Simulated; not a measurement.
**BN (Fmm2): how far a G0W0 gap depends on its settings**

How well converged is a G0W0 gap of BN, database structure?

The runs shown are made with an electronic-structure code. G0W0, plane waves. No spin polarisation and no zero-point or thermal motion.

2 further runs of the same task are left out: 2 that didn't finish. Runs told in other sessions of the task aren't counted.

**1. The system as given**

The cell was relaxed beforehand with r2SCAN+rVV10.

Space group Fmm2 (No. 42), orthorhombic; conventional cell a = 2.502 Å, b = 6.586 Å, c = 4.327 Å, 8.91 Å³ an atom. Near B stand 3 N at 1.44 Å; near N stand 3 B at 1.44 Å.

As a file:

```xyz
2
Lattice="0.0000 3.2929 2.1633 1.2510 0.0000 2.1633 1.2510 3.2929 0.0000" Properties=species:S:1:pos:R:3 pbc="T T T"
B     1.2510    3.2929    0.0005
N     1.2510    3.2929    2.8840
```

**2. From PBE, 90 empty bands, 60 eV**

input.yaml reads:

```yaml
crystal:
  lattice:
    - [0.0, 3.2928569245, 2.1632761898]
    - [1.2509583898, 0.0, 2.1632761898]
    - [1.2509583898, 3.2928569245, 0.0]
  atoms:
    - { symbol: B, position: [0.0001138439, 0.0001138439, 0.9998861561] }
    - { symbol: "N", position: [0.6665861461, 0.6665861461, 0.3334138539] }
kpoints:
  mp_grid: { grid: [4, 4, 4] }
hamiltonian:
  xc: pbe
scf:
  occupations: { method: fixed }
gw:
  n_empty_bands: 90
  ecut_chi: 60
  qp_bands: [v1, c1]
  qp_kpoints: band_edges
  screening: { model: contour_deformation }
```

On the command line:

```console
dft run input.yaml --threads 4 --pin off --max-ram 4608MiB --backend cpu --events-out ev --progress --plain --runs-dir out
```

What it wrote, shortened:

```text
Warning: RAYON_NUM_THREADS=4 ignored (pool sized by the plan → 4); use --threads N
[...]
Pseudopotentials: kind: paw
Pseudopotential: B, paw, valence charge 3, recommended cutoff 420 eV (normal), B.paw
Pseudopotential: N, paw, valence charge 5, recommended cutoff 420 eV (normal), N.paw
Functional definition: PBE
[...]
Crystal: 2 atoms, lattice volume = 17.822 Å³
Basis set: ecut = 420 eV, 337 PW (Γ)
Bands: 8, of which v1, the nominal top of the filled ones, is band 4 counted from 1 (3 counted from 0)
Symmetry: 4 space group operations
Space group: Fmm2 (ITA 42), of the structure as read, at distance tolerance 2.6e-5 Å
k-points: 18 of 64 (time reversal used)
[...]
SCF iter   1: F=—  HF=-542.378273 eV  |F-HF|=—  |Δ(HF+E_count)|=         —  Δρ=2.00e-3  dr2=2.25e-4  ethr=1.77e-3  ⟨swp⟩=3.9  Hψ=824  notcnv=0  defer=28
[...]
SCF iter   6: F=-542.379399 eV  HF=-542.379399 eV  |F-HF|=1.38e-9  |Δ(HF+E_count)|=   4.34e-8  Δρ=2.38e-6  dr2=3.61e-10  ethr=7.81e-11  ⟨swp⟩=3.7  Hψ=718  notcnv=0
[...]
NSCF: frozen V_eff on 18 k-points
G₀W₀ screening: q 1/18
G₀W₀ screening: q 2/18
G₀W₀ screening: q 3/18 (q-point 5)
G₀W₀ screening: q 4/18 (q-point 9)
G₀W₀ screening: q 5/18 (q-point 13)
G₀W₀ screening: q 6/18 (q-point 3)
G₀W₀ screening: q 7/18 (q-point 6)
G₀W₀ screening: q 8/18 (q-point 10)
G₀W₀ screening: q 9/18 (q-point 12)
G₀W₀ screening: q 10/18 (q-point 4)
G₀W₀ screening: q 11/18 (q-point 8)
G₀W₀ screening: q 12/18 (q-point 11)
[...]
     0     5     10.1529    -5.0311    -4.1094    -9.3055  0.8379    10.3181    10.3178  root
     2     4      3.9439   -20.0508     3.0768   -16.1873  0.7877     3.1498     3.1572  root
     2     5      9.5754    -6.3311    -4.3316   -11.5201  0.8186    10.4399    10.4327  root
     3     4      4.2982   -20.4388     2.9498   -16.8123  0.7895     3.6164     3.6215  root
     3     5     10.3995    -6.4041    -4.6923   -12.1264  0.8080    11.4418    11.4295  root
     4     4      3.2700   -19.0086     3.0162   -15.0858  0.7859     2.3526     2.3635  root
     4     5     10.3682    -7.5527    -4.4000   -13.0314  0.8074    11.4600    11.4469  root
     6     4      3.3227   -19.4975     3.1916   -15.3843  0.7838     2.3895     2.4011  root
     6     5      8.6030    -6.1753    -4.0524   -10.9385  0.8244     9.3181     9.3138  root
     9     4      3.8603   -19.7787     3.0459   -15.9257  0.7879     3.0453     3.0532  root
     9     5      9.8792    -6.8427    -4.4007   -12.2163  0.8138    10.8619    10.8521  root
    12     4      4.2020   -20.1575     2.9324   -16.5174  0.7896     3.4887     3.4944  root
    12     5     10.8567    -6.8220    -4.7287   -12.6534  0.8042    11.9747    11.9594  root
    13     4      3.9417   -20.0409     3.0776   -16.1681  0.7875     3.1390     3.1466  root
    13     5      9.6207    -6.3343    -4.3631   -11.5792  0.8172    10.5104    10.5025  root
    15     4      3.5766   -23.8274     3.8717   -19.2279  0.7978     2.8431     2.8488  root
    15     5     15.2169    -7.9209    -5.4690   -14.6156  0.7606    16.4804    16.4426  root
    17     4      4.6400   -20.7862     2.9743   -17.1827  0.7902     4.0065     4.0108  root
    17     5     11.0667    -6.6277    -4.9474   -12.7529  0.8012    12.2640    12.2444  root
```

It took 5.2 s on 4 threads of Arm Neoverse N1, shared host; peak memory 0.31 GiB.

With 90 empty bands and 60 eV for the screening, the 4×4×4 mesh shows 3.96 eV for PBE and 5.30 eV for the quasiparticles (+1.34 eV). The renormalisation factors Z of the two edge bands lie between 0.76 and 0.84.

**3. From PBE, 150 empty bands, 100 eV**

Changes to input.yaml since step 2:

```diff
@@ -15,4 +15,4 @@
 gw:
-  n_empty_bands: 90
-  ecut_chi: 60
+  n_empty_bands: 150
+  ecut_chi: 100
   qp_bands: [v1, c1]
```

On the command line:

```console
dft run input.yaml --threads 4 --pin off --max-ram 4608MiB --backend cpu --events-out ev --progress --plain --runs-dir out
```

What it wrote, shortened:

```text
Warning: RAYON_NUM_THREADS=4 ignored (pool sized by the plan → 4); use --threads N
[...]
[... 4 set-up lines as earlier in the session ...]
[...]
Crystal: 2 atoms, lattice volume = 17.822 Å³
Basis set: ecut = 420 eV, 337 PW (Γ)
Bands: 8, of which v1, the nominal top of the filled ones, is band 4 counted from 1 (3 counted from 0)
[... 2 set-up lines as earlier in the session ...]
k-points: 18 of 64 (time reversal used)
[...]
SCF iter   1: F=—  HF=-542.378273 eV  |F-HF|=—  |Δ(HF+E_count)|=         —  Δρ=2.00e-3  dr2=2.25e-4  ethr=1.77e-3  ⟨swp⟩=3.9  Hψ=824  notcnv=0  defer=28
[...]
     4     4      3.2700   -19.0086     2.8421   -15.0858  0.7806     2.1733     2.1894  root
     4     5     10.3682    -7.5527    -4.5976   -13.0314  0.8029    11.2579    11.2493  root
     6     4      3.3227   -19.4975     3.0113   -15.3843  0.7784     2.2037     2.2209  root
     6     5      8.6030    -6.1753    -4.1802   -10.9385  0.8216     9.1889     9.1860  root
    12     4      4.2020   -20.1575     2.7169   -16.5174  0.7836     3.2689     3.2789  root
    12     5     10.8567    -6.8220    -4.9230   -12.6534  0.7998    11.7754    11.7652  root
    13     4      3.9417   -20.0409     2.8732   -16.1681  0.7817     2.9297     2.9422  root
    13     5      9.6207    -6.3343    -4.5163   -11.5792  0.8139    10.3546    10.3493  root
    15     4      3.5766   -23.8274     3.5485   -19.2279  0.7944     2.5134     2.5256  root
    15     5     15.2169    -7.9209    -5.6688   -14.6156  0.7575    16.2724    16.2428  root
    17     4      4.6400   -20.7862     2.7373   -17.1827  0.7838     3.7654     3.7737  root
    17     5     11.0667    -6.6277    -5.1510   -12.7529  0.7967    12.0540    12.0409  root
```

It took 8.7 s on 4 threads of Arm Neoverse N1, shared host; peak memory 0.33 GiB.

On its 4×4×4 mesh the gap goes from 3.96 eV (PBE) to 5.41 eV, a shift of +1.45 eV, with 150 empty bands and a screening cutoff of 100 eV. The renormalisation factors Z of the two edge bands lie between 0.76 and 0.84.

**4. From PBE, 30 empty bands, 10 eV**

Changes to input.yaml since step 3:

```diff
@@ -15,4 +15,4 @@
 gw:
-  n_empty_bands: 150
-  ecut_chi: 100
+  n_empty_bands: 30
+  ecut_chi: 10
   qp_bands: [v1, c1]
```

On the command line:

```console
dft run input.yaml --threads 4 --pin off --max-ram 4608MiB --backend cpu --events-out ev --progress --plain --runs-dir out
```

What it wrote, shortened:

```text
Warning: RAYON_NUM_THREADS=4 ignored (pool sized by the plan → 4); use --threads N
[...]
[... 4 set-up lines as earlier in the session ...]
[...]
Crystal: 2 atoms, lattice volume = 17.822 Å³
Basis set: ecut = 420 eV, 337 PW (Γ)
Bands: 8, of which v1, the nominal top of the filled ones, is band 4 counted from 1 (3 counted from 0)
[... 2 set-up lines as earlier in the session ...]
k-points: 18 of 64 (time reversal used)
[...]
SCF iter   1: F=—  HF=-542.378273 eV  |F-HF|=—  |Δ(HF+E_count)|=         —  Δρ=2.00e-3  dr2=2.25e-4  ethr=1.77e-3  ⟨swp⟩=3.9  Hψ=824  notcnv=0  defer=28
[...]
    11     4      3.7225   -19.5352     3.0927   -15.7530  0.8335     3.0279     3.0330  root
    11     5     10.5774    -7.2417    -3.7096   -12.8616  0.8412    12.5312    12.4879  root
    12     4      4.2020   -20.1575     3.0360   -16.5174  0.8370     3.5943     3.5980  root
    12     5     10.8567    -6.8220    -3.8253   -12.6534  0.8392    12.9146    12.8629  root
    13     4      3.9417   -20.0409     3.1664   -16.1681  0.8337     3.2299     3.2353  root
    13     5      9.6207    -6.3343    -3.5971   -11.5792  0.8462    11.2969    11.2685  root
    15     4      3.5766   -23.8274     3.4762   -19.2279  0.8442     2.4400     2.4533  root
    15     5     15.2169    -7.9209    -4.9938   -14.6156  0.7952    16.9641    16.9177  root
    16     4      3.1397   -18.7572     3.1825   -14.8001  0.8282     2.3579     2.3651  root
    16     5     11.0235    -8.1689    -3.7686   -13.9572  0.8379    13.0967    13.0432  root
    17     4      4.6400   -20.7862     3.0357   -17.1827  0.8392     4.0690     4.0721  root
    17     5     11.0667    -6.6277    -3.9651   -12.7529  0.8366    13.2979    13.2269  root
```

It took 2.5 s on 4 threads of Arm Neoverse N1, shared host; peak memory 0.25 GiB.

The run ends with 5.92 eV on its mesh, which is not to be quoted. The screening cutoff is far too low to describe local fields.

**5. All runs side by side**

```
start  potentials  frequencies  empty bands  cutoff (eV)   mesh  Kohn-Sham gap (eV)  G0W0 gap (eV)
  PBE         PAW         full           90           60  4×4×4                3.96           5.30
  PBE         PAW         full          150          100  4×4×4                3.96           5.41
```

Gaps are those on each run's own mesh. Runs that failed or were set aside have no row.

**Reading.** Over the runs in the table the G0W0 gap on the mesh spans 5.30 to 5.41 eV, and the shift from the starting levels +1.34 to +1.45 eV; where more than one setting differs between two runs, no single one explains their difference. G0W0 here is at a finite number of bands, screening cutoff and k mesh, not at the basis limit.
